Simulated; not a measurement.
VO2 under changes of volume

One of the cells (12.979 Å³/atom); the others are scaled copies at fixed shape and fractional positions:

```
V O
1.0
     2.93298    0.00000    0.00000
     1.13605    7.27144    0.00000
     1.28528   -0.00142    7.30289
V O
4 8
Direct
  0.33290 0.81887 0.48142
  0.82639 0.51852 0.81947
  0.17361 0.48148 0.18053
  0.66710 0.18113 0.51858
  0.21481 0.63417 0.94617
  0.82400 0.94611 0.36633
  0.78519 0.36583 0.05383
  0.17600 0.05389 0.63367
  0.13002 0.29622 0.38050
  0.51860 0.62102 0.29371
  0.48140 0.37898 0.70629
  0.86998 0.70378 0.61950
```

The cell comes from a database or a generator and needn't be the stable form of this composition.

| Quantity | Value |
| --- | --- |
| Program | unnamed code |
| Functional | revPBE |
| Dispersion | D3(BJ) |
| Potentials or basis | built-in PAW |
| Cutoff | 420 eV (not typed: the program's choice for these potentials) |
| k mesh | 9 × 4 × 4 |
| Occupations | fermi-dirac, width 0.05 eV |
| Spin | collinear spin, ferromagnetic start |
| Starting moments | [2.0, 2.0, 2.0, 2.0, 0.0, 0.0, 0.0, 0.0, 0.0, 0.0, 0.0, 0.0] μB |

```tsv
volume (Å³/atom)	energy over the lowest point (meV/atom)	pressure (GPa)	largest force (eV/Å)
12.200	0.15	2.1	1.060
12.460	0.00	-1.8	0.872
12.719	5.88	-5.3	0.698
12.979	17.18	-8.5	0.572
13.239	?	?	?
13.498	53.70	-13.8	0.914
13.758	77.94	-16.0	1.111
```

What does the run at 13.239 Å³/atom give?

Energy over the lowest point 33.29 meV/atom; pressure -11.3 GPa; largest force 0.720 eV/Å.

Worked out: A Birch-Murnaghan fit of order 3 (a polynomial in V^(-2/3)) to the other rows has its minimum at 12.34 Å³/atom with B0 = V·E''(V) = 188 GPa and B' = 4.5 at fixed shape and positions, which overstates the stiffness. It gives 33.33 meV/atom at 13.239 Å³/atom, against the run's 33.29, and -dE/dV = -11.3 GPa, against -11.3.

Energies are extrapolated to zero smearing.

Caveats: pairwise dispersion overbinds metals, which lowers pressure and volume; the PAW data sets come from PBE, with cores solved anew for the run's functional, which leaves a small shift of forces and pressure; forces of over 1 eV/Å show positions far from the minimum, so gaps and moduli don't describe the material at rest (some runs).

Time and hardware: 7 timed runs behind this (revPBE+D3(BJ) single point; inputs of 12 atoms) took 75 to 92 s of wall time each (median 81 s), on 2 threads of Arm Neoverse V2. Launch command: `dft run input.yaml --threads 2 --pin off --max-ram 5120MiB --backend cpu --events-out ev --progress --plain --runs-dir out`. The hosts were shared with other jobs. The program was a development build.
